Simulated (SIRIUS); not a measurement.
# AlP (F-43m) in SIRIUS: reference runs

Reference runs on AlP: the cell as given and a disturbed copy.

Program: SIRIUS 7.12.0. These are calculated values, not measurements. Logs are shortened: lines on timing, memory, paths and dates and some standing lists are left out, and cuts for length are marked. The log counts tension as positive stress, the text compression.

**Measured values to compare with.**

From a printed reference work, data compilation, for a bulk crystal of AlP at 4.2 K: band gap 2.505 eV (indirect).

How close the calculation comes is told below.

**1. The crystal as given**

It takes space group F-43m (No. 216, cubic). Conventional cell: a = 5.451 Å, b = 5.451 Å, c = 5.451 Å, α = 90.00°, β = 90.00°, γ = 90.00°. Around P (site symmetry -43m) lie 4 Al at 2.36 Å. Al (site symmetry -43m) has 4 P at 2.36 Å as nearest neighbours.

**2. Single point, PBE**

sirius.json

```json
{
  "control": {
    "processing_unit": "cpu",
    "std_evp_solver_name": "lapack",
    "gen_evp_solver_name": "lapack",
    "verbosity": 2,
    "print_forces": true,
    "ortho_rf": true,
    "use_second_variation": true,
    "rmt_max": 3.0,
    "num_bands_to_print": 19,
    "save_wf": true
  },
  "parameters": {
    "electronic_structure_method": "full_potential_lapwlo",
    "xc_functionals": ["XC_GGA_X_PBE", "XC_GGA_C_PBE"],
    "core_relativity": "dirac",
    "valence_relativity": "iora",
    "num_fv_states": 19,
    "smearing": "fermi_dirac",
    "smearing_width": 0.0018374661,
    "pw_cutoff": 20,
    "gk_cutoff": 3.63,
    "lmax_apw": 10,
    "lmax_rho": 8,
    "lmax_pot": 8,
    "num_mag_dims": 0,
    "auto_rmt": 0,
    "ngridk": [8, 8, 8],
    "shiftk": [0, 0, 0],
    "num_dft_iter": 80,
    "energy_tol": 1e-07,
    "density_tol": 1e-05,
    "use_symmetry": true
  },
  "settings": {"tol_ne": 1e-10},
  "iterative_solver": {"type": "exact"},
  "mixer": {"type": "anderson", "beta": 0.5, "max_history": 8},
  "unit_cell": {
    "lattice_vectors": [[0.0, 5.1504485527, 5.1504485527], [5.1504485527, 0.0, 5.1504485527], [5.1504485527, 5.1504485527, 0.0]],
    "atom_types": ["Al", "P"],
    "atom_files": {"Al": "Al.json", "P": "P.json"},
    "atoms": {"Al": [[0.0, 0.0, 0.0]], "P": [[0.75, 0.75, 0.75]]}
  }
}
```

Al.json

```json
{
  "name": "aluminium",
  "symbol": "Al",
  "number": 13,
  "mass": 26.9815386,
  "rmin": 1e-06,
  "rmt": 2.15,
  "nrmt": 800,
  "rinf": 20.43,
  "core": "1s",
  "valence": [
    {"basis": [{"enu": -0.03, "dme": 0, "n": 0, "auto": 0}, {"enu": -0.03, "dme": 1, "n": 0, "auto": 0}]},
    {"l": 0, "n": 1, "basis": [{"enu": 0.0273, "dme": 0, "n": 0, "auto": 0}]},
    {"l": 1, "n": 2, "basis": [{"enu": 0.07, "dme": 0, "n": 0, "auto": 0}]},
    {"l": 2, "n": 3, "basis": [{"enu": 0.07, "dme": 0, "n": 0, "auto": 0}]},
    {"l": 3, "n": 4, "basis": [{"enu": 0.07, "dme": 0, "n": 0, "auto": 0}]}
  ],
  "lo": [
    {
      "l": 0,
      "basis": [{"enu": 0.0273, "dme": 0, "n": 0, "auto": 0}, {"enu": 0.0273, "dme": 1, "n": 0, "auto": 0}]
    },
    {
      "l": 0,
      "basis": [{"enu": -3.775, "dme": 0, "n": 2, "auto": 1}, {"enu": -3.775, "dme": 1, "n": 2, "auto": 1}]
    },
    {
      "l": 0,
      "basis": [{"enu": -3.775, "dme": 1, "n": 2, "auto": 1}, {"enu": 0.0273, "dme": 0, "n": 0, "auto": 0}]
    },
    {
      "l": 0,
      "basis": [{"enu": 0.0273, "dme": 0, "n": 0, "auto": 0}, {"enu": 3.4887, "dme": 0, "n": 0, "auto": 0}]
    },
    {"l": 1, "basis": [{"enu": 0.07, "dme": 0, "n": 0, "auto": 0}, {"enu": 0.07, "dme": 1, "n": 0, "auto": 0}]},
    {
      "l": 1,
      "basis": [{"enu": -2.3897, "dme": 0, "n": 2, "auto": 1}, {"enu": -2.3897, "dme": 1, "n": 2, "auto": 1}]
    },
    {
      "l": 1,
      "basis": [{"enu": -2.3897, "dme": 1, "n": 2, "auto": 1}, {"enu": 0.07, "dme": 0, "n": 0, "auto": 0}]
    },
    {"l": 1, "basis": [{"enu": 0.07, "dme": 0, "n": 0, "auto": 0}, {"enu": 4.0505, "dme": 0, "n": 0, "auto": 0}]},
    {"l": 2, "basis": [{"enu": 0.07, "dme": 0, "n": 0, "auto": 0}, {"enu": 0.07, "dme": 1, "n": 0, "auto": 0}]},
    {"l": 2, "basis": [{"enu": 0.07, "dme": 1, "n": 0, "auto": 0}, {"enu": 0.07, "dme": 2, "n": 0, "auto": 0}]},
    {"l": 2, "basis": [{"enu": 0.07, "dme": 0, "n": 0, "auto": 0}, {"enu": 3.4448, "dme": 0, "n": 0, "auto": 0}]},
    {"l": 3, "basis": [{"enu": 0.07, "dme": 0, "n": 0, "auto": 0}, {"enu": 0.07, "dme": 1, "n": 0, "auto": 0}]}
  ],
  "free_atom": [... radial grid and density of the free atom, the start of the SCF ...]
}
```

P.json

```json
{
  "name": "phosphorus",
  "symbol": "P",
  "number": 15,
  "mass": 30.973762,
  "rmin": 1e-06,
  "rmt": 2.15,
  "nrmt": 800,
  "rinf": 15.16,
  "core": "1s",
  "valence": [
    {"basis": [{"enu": -0.03, "dme": 0, "n": 0, "auto": 0}, {"enu": -0.03, "dme": 1, "n": 0, "auto": 0}]},
    {"l": 0, "n": 1, "basis": [{"enu": -0.0345, "dme": 0, "n": 0, "auto": 0}]},
    {"l": 1, "n": 2, "basis": [{"enu": 0.07, "dme": 0, "n": 0, "auto": 0}]},
    {"l": 2, "n": 3, "basis": [{"enu": 0.07, "dme": 0, "n": 0, "auto": 0}]},
    {"l": 3, "n": 4, "basis": [{"enu": 0.07, "dme": 0, "n": 0, "auto": 0}]}
  ],
  "lo": [
    {
      "l": 0,
      "basis": [{"enu": -0.0345, "dme": 0, "n": 0, "auto": 0}, {"enu": -0.0345, "dme": 1, "n": 0, "auto": 0}]
    },
    {
      "l": 0,
      "basis": [{"enu": -0.0345, "dme": 1, "n": 0, "auto": 0}, {"enu": -0.0345, "dme": 2, "n": 0, "auto": 0}]
    },
    {
      "l": 0,
      "basis": [{"enu": -6.0806, "dme": 0, "n": 2, "auto": 1}, {"enu": -6.0806, "dme": 1, "n": 2, "auto": 1}]
    },
    {
      "l": 0,
      "basis": [{"enu": -0.0345, "dme": 0, "n": 0, "auto": 0}, {"enu": 2.5615, "dme": 0, "n": 0, "auto": 0}]
    },
    {"l": 1, "basis": [{"enu": 0.07, "dme": 0, "n": 0, "auto": 0}, {"enu": 0.07, "dme": 1, "n": 0, "auto": 0}]},
    {
      "l": 1,
      "basis": [{"enu": -4.2988, "dme": 0, "n": 2, "auto": 1}, {"enu": -4.2988, "dme": 1, "n": 2, "auto": 1}]
    },
    {
      "l": 1,
      "basis": [{"enu": -4.2988, "dme": 1, "n": 2, "auto": 1}, {"enu": 0.07, "dme": 0, "n": 0, "auto": 0}]
    },
    {"l": 1, "basis": [{"enu": 0.07, "dme": 0, "n": 0, "auto": 0}, {"enu": 4.0505, "dme": 0, "n": 0, "auto": 0}]},
    {"l": 2, "basis": [{"enu": 0.07, "dme": 0, "n": 0, "auto": 0}, {"enu": 0.07, "dme": 1, "n": 0, "auto": 0}]},
    {"l": 2, "basis": [{"enu": 0.07, "dme": 1, "n": 0, "auto": 0}, {"enu": 0.07, "dme": 2, "n": 0, "auto": 0}]},
    {"l": 2, "basis": [{"enu": 0.07, "dme": 0, "n": 0, "auto": 0}, {"enu": 3.4448, "dme": 0, "n": 0, "auto": 0}]},
    {"l": 3, "basis": [{"enu": 0.07, "dme": 0, "n": 0, "auto": 0}, {"enu": 0.07, "dme": 1, "n": 0, "auto": 0}]}
  ],
  "free_atom": [... radial grid and density of the free atom, the start of the SCF ...]
}
```

sirius_start.json

```json
{
  "control": {
    "processing_unit": "cpu",
    "std_evp_solver_name": "lapack",
    "gen_evp_solver_name": "lapack",
    "verbosity": 1,
    "print_forces": false,
    "ortho_rf": true,
    "use_second_variation": true,
    "rmt_max": 3.0,
    "num_bands_to_print": 19,
    "save_wf": false
  },
  "parameters": {
    "electronic_structure_method": "full_potential_lapwlo",
    "xc_functionals": ["XC_LDA_X", "XC_LDA_C_PW"],
    "core_relativity": "dirac",
    "valence_relativity": "iora",
    "num_fv_states": 19,
    "smearing": "fermi_dirac",
    "smearing_width": 0.0055123983,
    "pw_cutoff": 20,
    "gk_cutoff": 2.9,
    "lmax_apw": 10,
    "lmax_rho": 8,
    "lmax_pot": 8,
    "num_mag_dims": 0,
    "auto_rmt": 0,
    "ngridk": [3, 3, 3],
    "shiftk": [0, 0, 0],
    "num_dft_iter": 30,
    "energy_tol": 0.01,
    "density_tol": 0.05,
    "use_symmetry": true
  },
  "settings": {"tol_ne": 1e-10},
  "iterative_solver": {"type": "exact"},
  "mixer": {"type": "anderson", "beta": 0.5, "max_history": 8},
  "unit_cell": {
    "lattice_vectors": [[0.0, 5.1504485527, 5.1504485527], [5.1504485527, 0.0, 5.1504485527], [5.1504485527, 5.1504485527, 0.0]],
    "atom_types": ["Al", "P"],
    "atom_files": {"Al": "Al.json", "P": "P.json"},
    "atoms": {"Al": [[0.0, 0.0, 0.0]], "P": [[0.75, 0.75, 0.75]]}
  }
}
```

Potentials or basis: all-electron FP-LAPW, apw+lo standard.

On the command line:

```bash
$ OMP_NUM_THREADS=1 sirius.scf --input=sirius_start.json --output=start.json
$ OMP_NUM_THREADS=1 sirius.scf --input=sirius.json --output=output.json --task=1
```

Log:

```text
[info] SIRIUS version : 7.12.0
[info] number of MPI ranks           : 1
[info] MPI grid                      : 1 1
[info] maximum number of OMP threads : 1
[fft] FFT context for density and potential
[fft] =====================================
[fft]   plane wave cutoff                     : 20
[fft]   grid size                             : 50 50 50   total : 125000
[fft]   grid limits                           : -24 25   -24 25   -24 25
[fft]   number of G-vectors within the cutoff : 36853
[fft]   number of G-shells                    : 986
[fft] FFT context for coarse grid
[fft] =====================================
[fft]   plane wave cutoff                     : 7.26
[fft]   grid size                             : 20 20 20   total : 8000
[fft]   grid limits                           : -9 10   -9 10   -9 10
[fft]   number of G-vectors within the cutoff : 1807
[fft]   number of G-shells                    : 70
[unit cell] lattice vectors
[unit cell]   a1 :       0.0000000000      5.1504485527      5.1504485527
[unit cell]   a2 :       5.1504485527      0.0000000000      5.1504485527
[unit cell]   a3 :       5.1504485527      5.1504485527      0.0000000000
[unit cell] reciprocal lattice vectors
[unit cell]   b1 :      -0.6099648645      0.6099648645      0.6099648645
[unit cell]   b2 :       0.6099648645     -0.6099648645      0.6099648645
[unit cell]   b3 :       0.6099648645      0.6099648645     -0.6099648645
[unit cell] unit cell volume :       273.25313665 [a.u.^3]
[unit cell] 1/sqrt(omega)    :         0.06049471
[unit cell] MT volume        :        83.25953570 (30.47%)
[unit cell] IT volume        :       189.99360095 (69.53%)
[unit cell] number of atom types : 2
[unit cell] type id : 0 symbol : Al mt_radius :   2.150000 num_atoms : 1
[unit cell] type id : 1 symbol :  P mt_radius :   2.150000 num_atoms : 1
[unit cell] total number of atoms : 2
[unit cell] number of symmetry classes : 2
[unit cell] atom id  type id  class id             position                      vector_field
[unit cell] ------------------------------------------------------------------------------------------
[unit cell]      0        0        0      0.00000   0.00000   0.00000      0.00000   0.00000   0.00000
[unit cell]      1        1        1      0.75000   0.75000   0.75000      0.00000   0.00000   0.00000
[unit cell] atom id         position (Cartesian, a.u.)
[unit cell] ---------------------------------------------
[unit cell]      0       0.000000    0.000000    0.000000
[unit cell]      1       7.725673    7.725673    7.725673
[unit cell] class id : 0 atom id : 0
[unit cell] class id : 1 atom id : 1
[unit cell] minimum bond length:     4.460419
[... 334 lines left out ...]
[diagonalize] ik:   27   -5.980332   -4.160474   -4.160474   -4.160474   -3.612360   -2.196134   -2.196126   -2.196126   -0.184486   -0.037679    0.053855    0.059303    0.249161    0.283754    0.470508    0.483992    0.565739    0.590036    0.638748
[diagonalize] ik:   28   -5.980332   -4.160475   -4.160475   -4.160475   -3.612361   -2.196134   -2.196131   -2.196130   -0.183554   -0.029305    0.034477    0.047789    0.310593    0.370875    0.377521    0.386835    0.568010    0.590031    0.642505
[generate_core_charge_density] atom class : 0
[generate_core_charge_density]   n,l,k : 1 0 1  energy :         -55.17278498
[generate_core_charge_density] atom class : 1
[generate_core_charge_density]   n,l,k : 1 0 1  energy :         -76.17805849
[find] Total energy                   :    -584.96685403 (Ha),   -1169.93370807 (Ry)
[find] iteration : 1, RMS (target) : 8.3437e-02 (1.0000e-05) , energy difference (target) : 1.1433e-05 (1.0000e-07)
[find] Total energy                   :    -584.96683870 (Ha),   -1169.93367740 (Ry)
[find] iteration : 2, RMS (target) : 5.3539e-03 (1.0000e-05) , energy difference (target) : 1.5334e-05 (1.0000e-07)
[find] Total energy                   :    -584.96684204 (Ha),   -1169.93368407 (Ry)
[find] iteration : 3, RMS (target) : 8.6482e-04 (1.0000e-05) , energy difference (target) : -3.3366e-06 (1.0000e-07)
[find] Total energy                   :    -584.96684289 (Ha),   -1169.93368577 (Ry)
[find] iteration : 4, RMS (target) : 1.3399e-04 (1.0000e-05) , energy difference (target) : -8.4872e-07 (1.0000e-07)
[... 13 lines left out ...]
[find] valence_eval_sum               :     -57.38078528
[find] core_eval_sum                  :    -262.65366348
[find] kinetic energy                 :     586.53411962
[find] enuc                           :    -703.38636861
[find] <rho|V^{XC}>                   :     -54.06700510
[find] <rho|E^{XC}>                   :     -41.86380139
[find] <mag|B^{XC}>                   :       0.00000000
[find] <rho|V^{H}>                    :    -852.50156328
[find] smearing (-TS)                 :      -0.00000000
[find] SCF correction                 :      -0.00001097
[find] Total energy                   :    -584.96684298 (Ha),   -1169.93368597 (Ry)
[find] Free energy (E-TS)             :    -584.96684298 (Ha),   -1169.93368597 (Ry)
[find] band gap (eV)                  :       1.57320784
[find] Efermi                         :       0.18187134
[find] iteration : 6, RMS (target) : 2.3361e-06 (1.0000e-05) , energy difference (target) : -2.7671e-10 (1.0000e-07)
[find] converged after 7 SCF iterations!
[find] Charges and magnetic moments
[find] --------------------------------------------------------------------------------
[find] atom      charge    core leakage
[find] --------------------------------------------------------------------------------
[find]    0   11.183591    0.000000e+00
[find]    1   13.338497    0.000000e+00
[find] total core leakage    : 0.00000000e+00
[find] interstitial charge   : 3.477912
[find] total charge          : 28.000000
[find] Energy
[find] --------------------------------------------------------------------------------
[find] valence_eval_sum               :     -57.38078528
[find] core_eval_sum                  :    -262.65366348
[find] kinetic energy                 :     586.53411962
[find] enuc                           :    -703.38636861
[find] <rho|V^{XC}>                   :     -54.06700510
[find] <rho|E^{XC}>                   :     -41.86380139
[find] <mag|B^{XC}>                   :       0.00000000
[find] <rho|V^{H}>                    :    -852.50156328
[find] smearing (-TS)                 :      -0.00000000
[find] SCF correction                 :      -0.00001097
[find] Total energy                   :    -584.96684298 (Ha),   -1169.93368597 (Ry)
[find] Free energy (E-TS)             :    -584.96684298 (Ha),   -1169.93368597 (Ry)
[find] band gap (eV)                  :       1.57320784
[find] Efermi                         :       0.18187134
[ground_state]
[ground_state] ==== total Forces in Ha/bohr =====
[ground_state] atom:    0, force:      -0.0000000      0.0000000     -0.0000000
[ground_state] atom:    1, force:       0.0000000     -0.0000000      0.0000000
[ground_state] ==== contribution from density =====
[ground_state] atom:    0, force:       0.0000000      0.0000000     -0.0000000
[ground_state] atom:    1, force:       0.0000000     -0.0000000      0.0000000
[ground_state] ==== contribution from Hartree potential =====
[ground_state] atom:    0, force:      -0.0000000      0.0000000      0.0000000
[ground_state] atom:    1, force:       0.0000000      0.0000000      0.0000000
[ground_state] ==== contribution from IBS =====
[ground_state] atom:    0, force:       0.0000000      0.0000000      0.0000000
[ground_state] atom:    1, force:       0.0000000      0.0000000      0.0000000
```

Run time: 37 s. Hardware: 1 thread of Arm Neoverse V1, shared host; peak memory 0.41 GiB.

Results:

```
Free energy                                       : -15917.7587 eV
Band gap on the k mesh                            : 1.57 eV, indirect (least direct gap 3.35 eV)
All electrons inside the program's atomic spheres : P 13.34; Al 11.18 (radii Al 2.15, P 2.15 bohr)
```

Levels at points of the mesh, in eV from the valence-band top:
| k point | band 10 | band 11 | band 12 | band 13 | band 14 | band 15 |
| --- | --- | --- | --- | --- | --- | --- |
| (0.00, 0.00, 0.00) | 0.00 | 0.00 | 0.00 | 3.35 | 4.57 | 4.57 |
| (0.50, 0.00, 0.00) | -5.55 | -0.77 | -0.77 | 2.84 | 4.82 | 4.82 |
| (0.50, 0.50, 0.00) | -5.32 | -2.11 | -2.11 | 1.57 | 2.47 | 11.11 |

(Continued in part 2 of 2.)
